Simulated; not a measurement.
## Settings compared: CoCu2SnS4

Input:

```yaml
crystal:
  lattice:
    - [0.0, 5.434341, 0.0]
    - [5.434341, 0.0, 0.0]
    - [2.71717, 2.71717, -5.433233]
  atoms:
    - { symbol: Sn, position: [0.5, 0.5, 0.0] }
    - { symbol: Co, position: [0.0, 0.0, 0.0] }
    - { symbol: S, position: [0.3753, 0.3753, 0.7336] }
    - { symbol: S, position: [0.6247, 0.1089, 0.2664] }
    - { symbol: S, position: [0.8911, 0.8911, 0.7336] }
    - { symbol: S, position: [0.1089, 0.6247, 0.2664] }
    - { symbol: Cu, position: [0.75, 0.25, 0.5] }
    - { symbol: Cu, position: [0.25, 0.75, 0.5] }
  symmetry: { tolerance: 0.0003 }
kpoints:
  mp_grid: { grid: [4, 4, 4], shift: [0, 0, 0] }
magnetization:
  spin_polarized: false
scf:
  occupations: { method: fermi_dirac, width: 0.1063 }
hamiltonian:
  pseudopotentials: { kind: paw }
  xc: pbe
total_charge: 1
basis:
  ecutwfc: 420
output:
  forces: true
  stress: true
  eigenvalues: true
```

The command:

```bash
dft run input.yaml --threads 1 --pin off --max-ram 2560MiB --backend cpu --events-out ev --progress --plain --runs-dir out
```

Origin of the cell: a database entry, scaled a little.

Output of this run (shortened):

```
SCF iter   1: F=—  HF=-28022.362262 eV  Δρ=1.51e-1  dr2=2.83e1  defer=14
SCF iter   2: F=—  HF=-28021.886109 eV  Δρ=2.12e-1  dr2=6.06e1  defer=33  recentre
SCF iter   3: F=—  HF=-28019.168117 eV  Δρ=5.53e-2  dr2=3.84e0  defer=24
SCF iter   4: F=—  HF=-28018.796936 eV  Δρ=1.90e-2  dr2=5.32e-1  defer=31
SCF iter   5: F=—  HF=-28018.770650 eV  Δρ=1.09e-2  dr2=1.59e-1  defer=31
[… 3 lines left out …]
SCF iter   9: F=—  HF=-28018.773780 eV  Δρ=5.20e-5  dr2=3.58e-6  defer=26
SCF iter  10: F=—  HF=-28018.773781 eV  Δρ=1.91e-5  dr2=3.74e-7  defer=26
SCF iter  11: F=—  HF=-28018.773782 eV  Δρ=2.40e-5  dr2=8.80e-7
SCF iter  12: F=—  HF=-28018.773782 eV  Δρ=1.15e-5  dr2=1.94e-7
SCF iter  13: F=-28018.773782 eV  HF=-28018.773782 eV  Δρ=2.12e-6  dr2=6.59e-9
SCF 1 converged in 13 iterations: F = -28018.773782 eV  dr2 = 6.59e-9
SCF converged after 13 iterations
Free energy (F): -28018.773782 eV
Harris-Foulkes:  -28018.773782 eV  (|F-HF|=6.22e-9)
Internal energy: -28018.466981 eV  (E = F + TS)
E sigma→0 (E₀):  -28018.620381 eV
Entropy (-TS):   -0.306801 eV (-38.350 meV/atom)
Fermi energy:    7.799514 eV
--- Per-component energies (eV) ---
  E_band       = -1559.631622
  E_kinetic    = 1642.406550
  E_local      = -17113.440899  (includes V_loc(G=0)·N_el)
  E_nonlocal   = 1323.990652
  E_hartree    = 7612.868990
  E_xc         = -1091.773197
  E_vxc        = -859.582482  (∫ρ·V_xc dr)
  E_paw        = -11385.229662  (= ΣΔE_a)
  E_vpaw       = -1778.749220  (= ΣTr[D̂ρ^β])
  E_aug_tail   = 0.000628  (compensation charges beyond the density's cutoff)
  E_ewald      = -9007.290042
  E_smearing   = -0.306801  (= −TS)
  E_deformation_potential = 13.782528  (in the stress; not in F)
  Σ components = -28018.773782   (vs F -28018.773782, Δ=0.00e0)
--- Forces (eV/Å), atoms counted from 1 ---
  atom   1  Sn     0.000000    -0.000000    -0.000000
  atom   2  Co     0.000000    -0.000000    -0.000000
  atom   3  S     -0.870179    -0.870179    -0.328577
  atom   4  S     -0.870179     0.870179     0.328577
  atom   5  S      0.870179     0.870179    -0.328578
  atom   6  S      0.870179    -0.870179     0.328577
  atom   7  Cu    -0.000000    -0.000000     0.000000
  atom   8  Cu    -0.000000    -0.000000     0.000000
  max |Σ_I F_I| component: 1.04e-16 eV/Å
--- Stress (GPa, compression-positive) ---
       -2.028315      -0.000000      -0.000000
       -0.000000      -2.028315      -0.000000
       -0.000000      -0.000000      -2.723071
  P = ⅓ Tr σ = -2.2599 GPa (-22.599 kbar)
```

The same input was run again with these changes:

1. `hamiltonian.hubbard` default → { sites: [{ species: Co, l: d, u_eff: 8.0 }], double_counting: amf }
2. `scf.occupations.width` 0.1063 → 0.15
3. `scf.eigensolver.kind` default → davidson; `scf.lower_state_search` default → "off"
4. `hamiltonian.hubbard` default → { sites: [{ species: Co, l: d, u_eff: 6.0 }], double_counting: amf }; `kpoints.mp_grid.shift` [0, 0, 0] → [0.5, 0.5, 0.5]

```tsv
run	end	SCF iterations	P (GPa)	max force component (eV/Å)	moment (μB)	ΔE(σ→0) (meV/atom)
base	converged	13	–	0.870	–	0
1	converged	22	–	0.595	–	–
2	converged	13	–	0.844	–	-1.92
3	converged	12	–	0.870	–	0.00
4	converged	36	–	0.482	–	–
```

Energies are compared only where functional, datasets, charge and starting cell are the same.

Caveats of the base run: charged cell with a uniform background, whose pressure depends on convention; no spin polarisation, so a magnetic state may lie lower; the k mesh is coarse if the cell is a metal.

Run 4: the k mesh keeps only part of the crystal's symmetry.

The base run took 16 s of wall time on 1 CPU thread(s) of a shared host, from the program's own first density.
